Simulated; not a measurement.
The following input was run with an electronic-structure code.

```yaml
crystal:
  lattice:
    - [5.1199219595, 0.0, 0.0]
    - [0.0, 5.1199219595, 0.0]
    - [0.0, 0.0, 3.3413049656]
  atoms:
    - { symbol: Ca, position: [0.0, 0.0, 0.0] }
    - { symbol: Ca, position: [0.5, 0.5, 0.5] }
    - { symbol: F, position: [0.3028, 0.3028, 0.0] }
    - { symbol: F, position: [0.1972, 0.8028, 0.5] }
    - { symbol: F, position: [0.6972, 0.6972, 0.0] }
    - { symbol: F, position: [0.8028, 0.1972, 0.5] }
basis:
  ecutwfc: 420
kpoints:
  mp_grid: { grid: [6, 6, 8] }
hamiltonian:
  xc: pbe
scf:
  occupations: { method: gaussian, width: 0.02 }
output:
  forces: true
  stress: true
  eigenvalues: true
```

It can be run as
```bash
dft run input.yaml --threads 1 --pin off --backend cpu --events-out ev --progress --plain --runs-dir out  # memory cap (--max-ram) not shown
```

All numbers below come from DFT PBE, scalar-relativistic, plane waves, PAW.

From the run's log, abridged:

```
Pseudopotentials: kind: paw
Pseudopotential: Ca, paw, valence charge 10, recommended cutoff 420 eV (normal)
Pseudopotential: F, paw, valence charge 7, recommended cutoff 420 eV (normal)
Functional definition: PBE
Crystal: 6 atoms, lattice volume = 87.588 Å³
Basis set: ecut = 420 eV, 1707 PW (Γ), exchange–correlation on 72×72×48 points (8 copies of the dense FFT grid, shifted against one another)
Bands: 30, of which v1, the nominal top of the filled ones, is band 24 counted from 1 (23 counted from 0)
Symmetry: 16 space group operations
Space group: P42/mnm (ITA 136), of the structure as read, at distance tolerance 4.4e-5 Å
k-points: 50 of 288
Initial density: superposition of atomic densities (neutral atoms: chi_scale 0, normalization atom), corrected by the library's trained network
Initial wavefunctions: pseudopotential atomic-orbital guess
Functional: x = pbe(κ = 0.804, μ = 0.21951497), c = pbe(β = 0.06672455)
SCF iter   1: F=—  HF=-6879.049205 eV  |F-HF|=—  |Δ(HF+E_count)|=         —  Δρ=1.08e-3  dr2=6.45e-4  ethr=1.77e-3  ⟨swp⟩=9.1  Hψ=7913  notcnv=0
SCF iter   2: F=—  HF=-6879.050539 eV  |F-HF|=—  |Δ(HF+E_count)|=   1.33e-3  Δρ=8.37e-4  dr2=3.08e-4  ethr=1.34e-6  ⟨swp⟩=2.1  Hψ=3282  notcnv=0  defer=61
SCF iter   3: F=—  HF=-6879.050525 eV  |F-HF|=—  |Δ(HF+E_count)|=   1.45e-5  Δρ=3.66e-4  dr2=5.59e-5  ethr=6.43e-7  ⟨swp⟩=2.0  Hψ=2010  notcnv=0  defer=22
automatic band count: iteration 3 solves 29 bands in place of 30: the levels show a gap, and the empty bands left out lie too high to hold charge; the band table lists the bands solved (type scf.n_extra_bands for more)
SCF iter   4: F=—  HF=-6879.050405 eV  |F-HF|=—  |Δ(HF+E_count)|=   1.19e-4  Δρ=1.87e-4  dr2=2.16e-5  ethr=1.16e-7  ⟨swp⟩=2.0  Hψ=2516  notcnv=0  defer=22
SCF iter   5: F=—  HF=-6879.050401 eV  |F-HF|=—  |Δ(HF+E_count)|=   4.53e-6  Δρ=5.49e-5  dr2=2.05e-6  ethr=4.51e-8  ⟨swp⟩=2.0  Hψ=2012  notcnv=0  defer=22
SCF iter   6: F=—  HF=-6879.050400 eV  |F-HF|=—  |Δ(HF+E_count)|=   2.23e-7  Δρ=1.38e-5  dr2=1.41e-7  ethr=4.28e-9  ⟨swp⟩=2.0  Hψ=2016  notcnv=0  defer=22
SCF iter   7: F=-6879.050400 eV  HF=-6879.050400 eV  |F-HF|=6.24e-9  |Δ(HF+E_count)|=   1.16e-8  Δρ=3.37e-6  dr2=8.67e-9  ethr=2.08e-10  ⟨swp⟩=6.6  Hψ=5366  notcnv=0
SCF 1 converged in 7 iterations: F = -6879.050400 eV  dr2 = 8.67e-9
SCF converged after 7 iterations
Free energy (F): -6879.050400 eV
Harris-Foulkes:  -6879.050400 eV  (|F-HF|=6.24e-9)
Internal energy: -6879.050400 eV  (E = F + TS)
E sigma→0 (E₀):  -6879.050400 eV
Fermi energy:    5.733786 eV
--- Per-component energies (eV) ---
  E_band       = -417.394094
  E_kinetic    = 1394.232179
  E_local      = -3911.651043  (includes V_loc(G=0)·N_el)
  E_nonlocal   = 421.522325
  E_hartree    = 1416.019088
  E_xc         = -599.181039
  E_vxc        = -758.680808  (∫ρ·V_xc dr)
  E_paw        = -2520.189695  (= ΣΔE_a)
  E_vpaw       = -394.859015  (= ΣTr[D̂ρ^β])
  E_aug_tail   = 0.008312  (compensation charges beyond the density's cutoff)
  E_ewald      = -3079.810528
  E_smearing   =  0.000000  (= −TS)
--- Forces (eV/Å), atoms counted from 1 ---
  atom   1  Ca     0.00000000     0.00000000     0.00000000
  atom   2  Ca     0.00000000     0.00000000     0.00000000
  atom   3  F     -0.04083184    -0.04083184     0.00000000
  atom   4  F      0.04083184    -0.04083184     0.00000000
  atom   5  F      0.04083184     0.04083184     0.00000000
  atom   6  F     -0.04083184     0.04083184     0.00000000
--- Stress (GPa, compression-positive) ---
        8.313476       0.000000       0.000000
        0.000000       8.313476       0.000000
        0.000000       0.000000      13.883238
  P = ⅓ Tr σ = 10.1701 GPa (101.701 kbar)
--- Band table (eV; the first three rows and the last of 50) ---
  k-point 0: bands = ["-33.2261", "-33.1802", "-17.9968", "-17.9968", "-17.5158", "-17.3841", "-14.3054", "-14.3054", "-14.2002", "-14.1300", "-13.3996", "-13.3996", "-0.1871", "0.1178", "0.2421", "0.7811", "0.7811", "1.2220", "1.2220", "1.3382", "1.7159", "1.8065", "1.8065", "2.0327", "9.4349", "10.8222", "11.7422", "12.0586", "12.3150"]
  k-point 1: bands = ["-33.2162", "-33.1737", "-17.9508", "-17.9508", "-17.6014", "-17.4844", "-14.3011", "-14.3011", "-14.1247", "-14.0627", "-13.4760", "-13.4760", "-0.0689", "0.1961", "0.3233", "0.7189", "0.7189", "1.2054", "1.3327", "1.3327", "1.5377", "1.7581", "1.7581", "1.9861", "9.7682", "10.9855", "11.9449", "12.0160", "12.2449"]
  k-point 2: bands = ["-33.1914", "-33.1588", "-17.8331", "-17.8331", "-17.7942", "-17.7116", "-14.2945", "-14.2945", "-13.9564", "-13.9127", "-13.6622", "-13.6622", "0.2224", "0.3733", "0.5520", "0.6875", "0.6875", "0.8994", "1.1523", "1.4981", "1.4981", "1.6111", "1.6111", "1.8407", "10.5911", "11.4037", "11.8161", "11.8161", "11.9123"]
  k-point 49: bands = ["-33.1466", "-33.1466", "-18.0093", "-18.0093", "-17.6680", "-17.6680", "-14.3133", "-14.3133", "-13.9125", "-13.9125", "-13.7324", "-13.7324", "0.3871", "0.3871", "0.4327", "0.4327", "0.8909", "0.8909", "1.2304", "1.2304", "1.5917", "1.5917", "1.8206", "1.8206", "11.5776", "11.5776", "12.0521", "12.0521", "12.7440"]
```

The run converged.

Run time: the PBE single point behind this (6 atoms in its input) took 8.6 s of wall time on one thread (processor not recorded). The program was a development build.
